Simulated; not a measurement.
# Does relaxation matter for the field gradients of CuBiP₂Se₆?

Start: a measured structure from the Crystallography Open Database (COD), atoms as given.

Space group P-31c (No. 163); a = 6.5410, c = 13.2630 Å, γ = 120.00°.

| site | Wyckoff | site symmetry | x | y | z |
| --- | --- | --- | --- | --- | --- |
| Cu | 2a | 3.2 | 0.0000 | 0.0000 | 0.7500 |
| Bi | 2d | 3.2 | 0.3333 | 0.6667 | 0.7500 |
| P | 4f | 3.. | 0.6667 | 0.3333 | 0.6652 |
| Se | 12i | 1 | 0.3322 | 0.3031 | 0.6180 |

One atom of each set is listed.

Computed with an electronic-structure code: DFT, PBE, plane waves and PAW, scalar-relativistic, 420 eV cutoff, Γ-centred 5×5×2 k-points, Fermi–Dirac smearing 0.02 eV.

The largest force at the start is 0.42 eV/Å. Relaxing the ions at fixed cell moves them by 0.062 Å at most (atom 13, Se) and 0.048 Å rms. End positions:

Cu (0.0000, 0.0000, 0.7500)
Bi (0.3333, 0.6667, 0.7500)
P (0.6667, 0.3333, 0.6640)
Se (0.3227, 0.2940, 0.6188)

| site | moved (Å) | first shell before | first shell after | V_zz before (10²¹ V/m²) | η before |
| --- | --- | --- | --- | --- | --- |
| Cu | 0.000 | 6 Se at 2.72 Å | 6 Se at 2.67 Å | -0.87 | 0.00 |
| Bi | 0.000 | 6 Se at 2.95 Å | 6 Se at 2.97 Å | -0.49 | 0.00 |
| P | 0.016 | 3 Se at 2.19 Å, 1 P at 2.25 Å | 3 Se at 2.22 Å, 1 P at 2.28 Å | -0.56 | 0.00 |
| Se | 0.062 | 1 P at 2.19 Å, 1 Cu at 2.72 Å; also 1 Bi at 2.95 Å | 1 P at 2.22 Å, 1 Cu at 2.67 Å; also 1 Bi at 2.97 Å | 39.4 | 0.40 |

(1) What are V_zz and η after the relaxation?

Results:

(1) 

```json
{"site": "Cu", "V_zz after": "-0.65", "η after": "0.00", "change of V_zz": "+0.22"}
{"site": "Bi", "V_zz after": "0.48", "η after": "0.00", "change of V_zz": "+0.97"}
{"site": "P", "V_zz after": "-0.71", "η after": "0.00", "change of V_zz": "-0.15"}
{"site": "Se", "V_zz after": "40.9", "η after": "0.40", "change of V_zz": "+1.51"}
```

The largest change of V_zz is on Se, from 39.4 to 40.9. In per cent, |V_zz| changes by -24 on Cu, +26 on P, +4 on Se (all sites that start above 0.5). V_zz changes sign on Bi (same axis).

Spin–orbit coupling is left out, which by the program's warning shifts gradients at and beside heavy atoms such as Bi by some per cent, and by up to a factor of two.
Before: With a gap of 0.8 eV on this mesh, small gradients can still move by 0.1 × 10²¹ V/m² or more as the k-mesh gets denser.
After: With a gap of 0.6 eV on this mesh, small gradients can still move by 0.1 × 10²¹ V/m² or more as the k-mesh gets denser.

Timing: of two timed runs behind this (inputs of 20 atoms), the shorter took 43 s of wall time and the longer 1.7 min, on one thread of Intel Xeon 6975P-C (Granite Rapids). Launch command: `dft run input.yaml --threads 1 --pin off --max-ram 3072MiB --backend cpu --events-out ev --progress --plain --runs-dir out`. The hosts were shared with other jobs. The program was a development build.
